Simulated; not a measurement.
Runs of the program on K. Symmetry: Im-3m, No. 229, cubic system. Conventional cell: a = 5.395 Å, b = 5.395 Å, c = 5.395 Å, α = 90.00°, β = 90.00°, γ = 90.00°.

```csv
level,pressure (GPa)
PBE,(a)
PBEsol,-0.3
r2SCAN,-0.1
LDA,-0.6
```

Alike in all rows: task band structure; potentials or basis all-electron LAPW, scalar-relativistic; no spin polarisation; cell as given; k mesh 7 × 7 × 7; cutoff (eV) 52; smearing fermi-dirac 0.05 eV; basis error allowed 0.001 eV/atom.

Estimate the missing entries.

(a) -0.2.

Time and hardware: 4 timed runs behind this took 1.1 to 1.8 s of wall time each, on one thread of Arm Neoverse V2. The hosts were shared, and the program was a development build.
